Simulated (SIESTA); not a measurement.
**FeBiO3 under changes of volume**

One of the cells (12.498 Å³/atom); the others are scaled copies at fixed shape and fractional positions:

```
Bi Fe O
1.0
     2.79380    1.61300    4.62233
    -2.79380    1.61300    4.62233
     0.00000   -3.22600    4.62233
Bi Fe O
2 2 6
Direct
  0.50000 0.50000 0.50000
  0.00000 0.00000 0.00000
  0.27880 0.27880 0.27880
  0.77880 0.77880 0.77880
  0.55770 0.10270 0.97670
  0.10270 0.97670 0.55770
  0.97670 0.55770 0.10270
  0.05770 0.47670 0.60270
  0.60270 0.05770 0.47670
  0.47670 0.60270 0.05770
```

| Property | Result |
| --- | --- |
| Program | SIESTA 5.4.2 |
| Functional | PBEsol |
| Potentials or basis | PseudoDojo 0.4 standard (PBEsol files) |
| Basis | DZP (energy shift 0.003 Ry; two zetas on semicore shells) |
| Grid cutoff | 800 Ry |
| Energy shift | 0.003 Ry |
| k mesh | 4 × 4 × 4 |
| Occupations | fermi-dirac, width 0.05 eV |
| Spin | collinear spin, ferromagnetic start |
| Starting moments | [0.0, 0.0, 3.0, 3.0, 0.0, 0.0, 0.0, 0.0, 0.0, 0.0] μB |

```csv
volume (Å³/atom),energy over the lowest point (meV/atom),pressure (GPa),moment (μB per cell),largest force (eV/Å)
11.748,13.40,8.5,7.64,1.478
11.998,?,?,?,?
12.248,0.00,0.6,7.74,0.875
12.498,1.58,-2.4,7.93,0.596
12.748,7.40,-5.0,8.17,0.404
12.998,16.99,-7.2,8.45,0.251
13.248,29.85,-9.0,8.82,0.194
```

**Question.** What does the run at 11.998 Å³/atom give?

**Answer.** Energy over the lowest point 3.57 meV/atom; pressure 4.3 GPa; moment 7.67 μB per cell; largest force 1.159 eV/Å.

Worked out: A Birch-Murnaghan fit of order 3 (a polynomial in V^(-2/3)) to the other rows has its minimum at 12.30 Å³/atom with B0 = V·E''(V) = 157 GPa and B' = 6.7 at fixed shape and positions, which overstates the stiffness. It gives 3.71 meV/atom at 11.998 Å³/atom, against the run's 3.57, and -dE/dV = 4.2 GPa, against 4.3. A parabola through the other rows of the moment, of slope 0.249 μB per Å³/atom there, gives 7.66 μB, against the run's 7.67.

Energies are extrapolated to zero smearing.

Caveats: short orbitals over semicore shells can move pressures by several GPa; the basis of atomic orbitals isn't converged, which shifts pressures, moduli and gaps; only a ferromagnetic start was run, and an antiferromagnetic order may lie lower in energy; forces of over 1 eV/Å show positions far from the minimum, so gaps and moduli don't describe the material at rest (some runs).

Time and hardware: 7 timed runs behind this (PBEsol single point; inputs of 10 atoms) took 4.6 to 7 min of wall time each (median 5.6 min), on one thread of Intel Xeon Platinum 8488C (Sapphire Rapids). Launch command of the longest: `siesta < FeBiO3.fdf > FeBiO3.out 2>&1`. The hosts were shared with other jobs.
